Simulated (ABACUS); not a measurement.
# BaO2 under changes of volume

One of the cells (16.328 Å³/atom); the others are scaled copies at fixed shape and fractional positions:

```
Ba O
1.0
    -1.90080    1.90080    3.38930
     1.90080   -1.90080    3.38930
     1.90080    1.90080   -3.38930
Ba O
1 2
Direct
  0.00000 0.00000 0.00000
  0.60930 0.60930 0.00000
  0.39070 0.39070 0.00000
```

* Program: ABACUS 3.10.1
* Functional: PBEsol
* Potentials or basis: SPMS ONCV 1.0 PBE
* Cutoff: 1143 eV
* Density cutoff: 4572 eV
* Basis: plane waves
* k mesh: 8 × 8 × 8
* Occupations: fermi-dirac, width 0.05 eV
* Spin: no spin polarisation

| volume (Å³/atom) | energy over the lowest point (meV/atom) | pressure (GPa) | gap on the mesh (eV) | largest force (eV/Å) |
| --- | --- | --- | --- | --- |
| 15.348 | 8.63 | 4.3 | 1.97 | 0.330 |
| 15.674 | 2.18 | 2.0 | 2.01 | 0.127 |
| 16.001 | 0.00 | 0.1 | 2.05 | 0.062 |
| 16.328 | 1.64 | -1.7 | 2.09 | 0.240 |
| 16.654 | 6.68 | -3.3 | 2.12 | 0.406 |
| 16.981 | 14.76 | -4.7 | 2.15 | 0.563 |
| 17.307 | ? | ? | ? | ? |

Problem. What does the run at 17.307 Å³/atom give?

Solution. Energy over the lowest point 25.55 meV/atom; pressure -5.9 GPa; gap on the mesh 2.18 eV; largest force 0.709 eV/Å.

Worked out: A Birch-Murnaghan fit of order 3 (a polynomial in V^(-2/3)) to the other rows has its minimum at 16.02 Å³/atom with B0 = V·E''(V) = 91 GPa and B' = 4.7 at fixed shape and positions, which overstates the stiffness. It gives 25.52 meV/atom at 17.307 Å³/atom, against the run's 25.55, and -dE/dV = -5.9 GPa, against -5.9. A straight line through the other rows of the gap, of slope 1.8 eV per unit of ln V (its deformation potential), extrapolates to 2.19 eV, against the run's 2.18.

Energies are extrapolated to zero smearing.

Caveats: the potentials were made for another functional, which shifts forces and pressure; spin-orbit coupling is left out, which moves the levels of the heavy elements.

A mesh can miss the band edges.

Time and hardware: 7 timed runs behind this (PBEsol equation of state; inputs of 3 atoms) took 41 to 71 s of wall time each (median 46 s), on 4 MPI ranks of Intel Xeon at 2.5 GHz (Skylake/Cascade Lake). Launch command: `OMP_NUM_THREADS=1 mpirun -np 4 abacus > log`. The hosts were shared with other jobs, which can slow a run.
